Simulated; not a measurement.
Input and output of a single-point calculation on TeO2 (P4_12_12) from a database of computed structures (HSE06). The cell was relaxed with r2SCAN and then strained (isotropic +3.0 % on every length), with the atoms relaxed again with r2SCAN; k points keep the names of the unstrained zone.

The input:
```yaml
crystal:
  lattice:
    - [4.9898284951, 0.0, 0.0]
    - [0.0, 4.9898284951, 0.0]
    - [0.0, 0.0, 7.9350565038]
  atoms:
    - { symbol: Te, position: [0.9549821672, 0.9549821672, 0.5] }
    - { symbol: Te, position: [0.5450178328, 0.4549821672, 0.75] }
    - { symbol: Te, position: [0.4549821672, 0.5450178328, 0.25] }
    - { symbol: Te, position: [0.0450178328, 0.0450178328, 0.0] }
    - { symbol: O, position: [0.7270265051, 0.8575248923, 0.3221261787] }
    - { symbol: O, position: [0.2729734949, 0.1424751077, 0.8221261787] }
    - { symbol: O, position: [0.8575248923, 0.7270265051, 0.6778738213] }
    - { symbol: O, position: [0.3575248923, 0.7729734949, 0.0721261787] }
    - { symbol: O, position: [0.1424751077, 0.2729734949, 0.1778738213] }
    - { symbol: O, position: [0.2270265051, 0.6424751077, 0.4278738213] }
    - { symbol: O, position: [0.7729734949, 0.3575248923, 0.9278738213] }
    - { symbol: O, position: [0.6424751077, 0.2270265051, 0.5721261787] }
kpoints:
  mp_grid: { grid: [4, 4, 2] }
  band_path:
    path:
      - [0.0, 0.0, 0.0]
      - [0.0, 0.5, 0.0]
      - [0.5, 0.5, 0.0]
      - [0.0, 0.0, 0.5]
      - [0.0, 0.5, 0.5]
      - [0.5, 0.5, 0.5]
      - [0.0, 0.260417, 0.0]
      - [0.244792, 0.244792, 0.0]
    npoints: 1
hamiltonian:
  xc: hse06
scf:
  occupations: { method: fixed }
  n_extra_bands: 7
output:
  forces: true
  stress: true
  eigenvalues: true
```

**Question.** It ran on 1 × NVIDIA H100 80GB HBM3 with 2 threads of AMD EPYC 7R13 Processor (Zen 3) (shared host). About how long did it take, and what peak of host memory did it reach?

**Answer.** About 51 s, with a peak of 2.6 GiB.

**Question.** What will the output look like, and what does it show?

**Answer.** Main lines of the log:
```
Functional definition: HSE06
Crystal: 12 atoms, lattice volume = 197.570 Å³
Basis set: ecut = 420 eV, 3887 PW (Γ)
Bands: 63, of which v1, the nominal top of the filled ones, is band 56 counted from 1 (55 counted from 0)
Symmetry: 8 space group operations
Space group: P41212 (ITA 92)
k-points: 12 of 32
[warm-up without exact exchange]
SCF 1 stopped early in 2 iterations: F = -32451.190355 eV  dr2 = 7.97e-4
[exact exchange on]
Exchange kernel: α = 0.2500, screened, ω = 0.2079 Å⁻¹, Wigner–Seitz truncation, v(0) = 1041.5138 eV·Å³, q-mesh 4×4×2
preconditioner: auto → none  [insulator: Δε(μ)=4.049 eV  ℏωp=22.4 eV]
SCF 2 stopped early in 6 iterations: F = -32465.819510 eV  dr2 = 1.30e-5
hybrid outer 1: dexx = +6.013e-2 eV, tail = 3.90e-4 eV
SCF 3 converged in 7 iterations: F = -32465.818683 eV  dr2 = 1.26e-9
hybrid outer 2: dexx = +6.599e-6 eV, tail = 7.69e-8 eV, Δε = 2.12e-3 eV, ΔF = 1.54e-2 eV/Å
SCF 4 converged in 2 iterations: F = -32465.818683 eV  dr2 = 9.26e-10
hybrid outer 3: dexx = +2.758e-9 eV, tail = 1.98e-9 eV, Δε = 3.91e-5 eV, ΔF = 7.56e-5 eV/Å
hybrid SCF converged: 3 outer / 15 inner (+2 warm-up)
Free energy (F): -32465.818683 eV
Fermi energy:    5.759122 eV
--- Forces (eV/Å), atoms counted from 1 ---
  atom   1  Te    -0.33833    -0.33833      0.00000
  atom   2  Te      0.33833    -0.33833      0.00000
  atom   3  Te    -0.33833      0.33833      0.00000
  atom   4  Te      0.33833      0.33833      0.00000
  atom   5  O       0.12082    -0.06052      0.19572
  atom   6  O     -0.12082      0.06052      0.19572
  atom   7  O     -0.06052      0.12082    -0.19572
  atom   8  O     -0.06052    -0.12082      0.19572
  atom   9  O       0.06052    -0.12082    -0.19572
  atom  10  O       0.12082      0.06052    -0.19572
  atom  11  O     -0.12082    -0.06052    -0.19572
  atom  12  O       0.06052      0.12082      0.19572
--- Stress (GPa, compression-positive) ---
       -3.540658       0.000000       0.000000
        0.000000      -3.540658       0.000000
        0.000000       0.000000      -4.161576
  P = ⅓ Tr σ = -3.7476 GPa (-37.476 kbar)
```
Only the leading digits can be foreseen; the rest is this run's record.

bands.tsv, columns around the gap (it counts bands from 0):
```tsv
# k_distance	band_51	band_52	band_53	band_54	band_55	band_56	band_57	band_58	band_59
# fermi_ev = 5.759122
# [0, 0, 0] at k_distance = 0.000000
# [0, 0.5, 0] at k_distance = 0.629599
# [0.5, 0.5, 0] at k_distance = 1.259199
# [0, 0, 0.5] at k_distance = 2.233641
# [0, 0.5, 0.5] at k_distance = 2.863240
# [0.5, 0.5, 0.5] at k_distance = 3.492840
# [0, 0.260417, 0] at k_distance = 4.295432
# [0.244792, 0.244792, 0] at k_distance = 4.604301
# levels_relative_to = fermi_ev
0.000	-1.663	-1.305	-1.061	-1.061	-0.026	4.291	5.279	5.468	5.468
0.630	-1.618	-1.207	-1.207	-0.277	-0.277	4.364	4.364	5.563	5.563
1.259	-1.899	-1.547	-1.547	-0.512	-0.512	4.684	4.684	5.543	5.543
2.234	-1.402	-1.115	-1.115	-0.396	-0.396	4.910	4.910	5.749	5.749
2.863	-1.511	-0.986	-0.986	-0.581	-0.581	4.832	4.832	4.863	4.863
3.493	-1.777	-1.048	-1.048	-1.048	-1.048	5.184	5.184	5.184	5.184
4.295	-1.516	-1.432	-1.014	-0.812	-0.002	4.233	4.789	5.302	5.773
4.604	-1.613	-1.496	-0.957	-0.597	-0.083	4.044	5.141	5.285	5.724
```
In order the rows are Γ, X, M, Z, R, A, Γ–X (0.52), Γ–M (0.49).

The HSE06 gap is indirect, 4.04 eV (Γ–X (0.50 of the way from Γ) to Γ–M (0.49 of the way from Γ)), below the direct gap of 4.13 eV at Γ–M (0.49 of the way from Γ). With the atoms held, the mean pressure is -3.7 GPa (compression positive). (The program warns that its thresholds are loose for a hybrid's stress.) The largest force is 0.48 eV/Å.

(Simulation; spin polarisation is off.)

No spin-orbit coupling is included; it can move band edges with weight on the heavy atoms by tenths of an eV.

The meshes of the hybrids are coarse, so their gaps aren't converged to the digits shown.
